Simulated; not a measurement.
Space group R3m:H (No. 160). a = 4.012 Å, b = 4.012 Å, c = 19.651 Å, α = 90.00°, β = 90.00°, γ = 120.00°
| atom | site | symmetry | x | y | z |
| --- | --- | --- | --- | --- | --- |
| Al | 3a | 3m | 0.0000 | 0.0000 | 0.0003 |
| Ga | 3a | 3m | 0.3333 | 0.6667 | 0.1665 |
| As | 3a | 3m | 0.6667 | 0.3333 | 0.2085 |
| As | 3a | 3m | 0.3333 | 0.6667 | 0.0414 |

Equation of state of this AlGaAs₂ structure (not necessarily the ground state), with shape and atoms relaxed at each volume where symmetry leaves them free. Computed with DFT r2SCAN, scalar-relativistic, plane waves, PAW.

Plane waves to 500 eV, a k mesh through Γ of 12×12×12 on the computed 4-atom cell and Gaussian smearing (0.02 eV); no spin polarisation.

```tsv
V (Å³/atom)	E − E(largest V) (meV/atom)	P (GPa)	gap on mesh (eV)
21.455	4.22	5.26	1.65
22.140	-12.02	2.42	1.52
22.825	-17.06	0.00	1.34
23.510	-12.58	-2.05	1.16
24.194	0.00	-3.79	0.98
```

Q: Fit a third-order Birch–Murnaghan equation to E(V).

A: V0 = 22.83 Å³/atom, B0 = 74 GPa, B0' = 4.4.

Wall times with 4 atoms in the input, where recorded: r2SCAN fixed-volume relaxation (4 runs), 75 s to 2.2 min each; r2SCAN cell relaxation, 2.3 min. They ran on one thread of Intel Xeon 6975P-C (Granite Rapids). Each time covers all that its run computed. The hosts were shared, and the program was a development build.
